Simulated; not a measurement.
Where the states of YCu lie

```cif
data_structure
_symmetry_space_group_name_H-M 'P 1'
_symmetry_Int_Tables_number 1
_cell_length_a 3.4581
_cell_length_b 3.4581
_cell_length_c 3.4581
_cell_angle_alpha 90.000
_cell_angle_beta 90.000
_cell_angle_gamma 90.000
_cell_volume 41.35
loop_
_atom_site_label
_atom_site_type_symbol
_atom_site_fract_x
_atom_site_fract_y
_atom_site_fract_z
_atom_site_occupancy
Y1 Y 0.00000 0.00000 0.00000 1
Cu1 Cu 0.50000 0.50000 0.50000 1
```

The runs use the primitive cell with vectors (3.458, 0.000, 0.000), (0.000, 3.458, 0.000), (0.000, 0.000, 3.458) Å, to which the k mesh refers.

The cell is the one relaxed in the Materials Project (mp-712), not relaxed further here; entries there can be hypothetical.

The calculation used DFT, r2SCAN, all-electron LAPW, scalar-relativistic.

The runs use a Γ-centred 11×11×11 k mesh, Fermi–Dirac smearing of 0.03 eV, basis error target 1 meV/atom, no spin polarisation.

States per eV and cell, averaged over 0.4 eV, from -7.0 to 2.4 eV, with energies (bin centres) from the Fermi level; empty bins are left out. The partial columns, the largest 5 alone, are projections on Löwdin-orthogonalised atomic shells (those that the program's projection atoms carry: the occupied ones and, for some elements, an empty d or f shell; other empty shells have no column), summed over atoms of an element. Weights on diffuse s and p shells depend on that basis and aren't pure angular character.

```csv
E (eV),total,Cu 3d,Y 4d,Cu 4s,Y 5s,Y 4p
-6.9,0.01,0.00,0.00,0.00,0.01,0.00
-6.5,0.10,0.00,0.00,0.04,0.05,0.00
-6.1,0.17,0.00,0.00,0.07,0.09,0.00
-5.7,0.24,0.00,0.01,0.10,0.11,0.01
-5.3,0.31,0.01,0.02,0.13,0.13,0.01
-4.9,0.43,0.03,0.05,0.18,0.15,0.01
-4.5,0.85,0.15,0.18,0.31,0.17,0.02
-4.1,1.86,0.58,0.55,0.55,0.13,0.03
-3.7,3.22,2.48,0.49,0.13,0.09,0.01
-3.3,12.36,11.46,0.66,0.06,0.13,0.02
-2.9,8.17,7.60,0.26,0.16,0.10,0.02
-2.5,1.77,1.07,0.32,0.26,0.09,0.01
-2.1,0.60,0.27,0.20,0.10,0.01,0.00
-1.7,0.40,0.09,0.17,0.06,0.07,0.00
-1.3,0.84,0.11,0.49,0.05,0.14,0.01
-0.9,1.37,0.13,0.83,0.05,0.23,0.01
-0.5,1.55,0.16,0.91,0.04,0.25,0.01
-0.1,1.11,0.10,0.71,0.04,0.09,0.01
0.3,1.21,0.09,0.81,0.04,0.03,0.01
0.7,3.02,0.20,2.41,0.05,0.01,0.01
1.1,0.40,0.01,0.33,0.02,0.00,0.00
1.5,0.96,0.03,0.80,0.03,0.01,0.00
1.9,2.06,0.06,1.75,0.04,0.09,0.01
2.3,1.52,0.03,1.24,0.04,0.12,0.00
```

(1) Which of the resolved shells contributes most within 0.3 eV of the Fermi level?

(2) Where is the centre of the filled Cu 3d states between -14 eV and the top of the filled states?

Results:

(1) Y 4d, with 66 % of all states there; Cu 3d follows with 9 %.

(2) -3.14 eV from the Fermi level.

Timing: the run behind this (2 atoms in its input) took 19 s (wall time) on one thread (processor not recorded). The program was a development build.
